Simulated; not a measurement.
Input and command of a calculation (plane waves; scalar-relativistic PAW potentials unless the input names others):

```yaml
crystal:
  lattice:
    - [-3.3810291926, 3.3810291926, 2.9310251268]
    - [3.3810291926, -3.3810291926, 2.9310251268]
    - [3.3810291926, 3.3810291926, -2.9310251268]
  atoms:
    - { symbol: Ti, position: [0.25, 0.25, 0.0] }
    - { symbol: Ti, position: [0.75, 0.75, 0.0] }
    - { symbol: Sb, position: [0.6517837873, 0.1517837873, 0.8035675745] }
    - { symbol: Sb, position: [0.1517837873, 0.3482162127, 0.5] }
    - { symbol: Sb, position: [0.3482162127, 0.8482162127, 0.1964324255] }
    - { symbol: Sb, position: [0.8482162127, 0.6517837873, 0.5] }
basis:
  ecutwfc: 500
kpoints:
  mp_gri: { grid: [8, 8, 8] }
hamiltonian:
  xc: r2scan
scf:
  occupations: { method: gaussian, width: 0.1 }
  max_iter: 50
output:
  forces: true
  eigenvalues: true
  stress: true
relax:
  adjacent_minimum: "off"
  f_tol: 0.01
  max_steps: 30
  cell: { stress_tol: 0.1, fix: [volume] }
```

```bash
dft run input.yaml --threads 1 --pin off --max-ram 2560MiB --backend cpu --events-out ev --progress --plain --runs-dir out
```

Problem. Will this input run?

Solution. The program refuses it, because of a misspelt key (the key kpoints.mp_grid typed as mp_gri). With the key spelt rightly it is accepted.

Abridged log:
```
Error: YAML parse error: error: line 16 column 3: unknown field `mp_gri`, expected one of mp_grid, list, band_path, initial_grid, further_shifts
  --> <input>:16:3
   |
14 |   ecutwfc: 500
15 | kpoints:
16 |   mp_gri: { grid: [8, 8, 8] }
   |   ^ unknown field `mp_gri`, expected one of mp_grid, list, band_path, initial_grid, further_shifts
17 | hamiltonian:
18 |   xc: r2scan
   |
```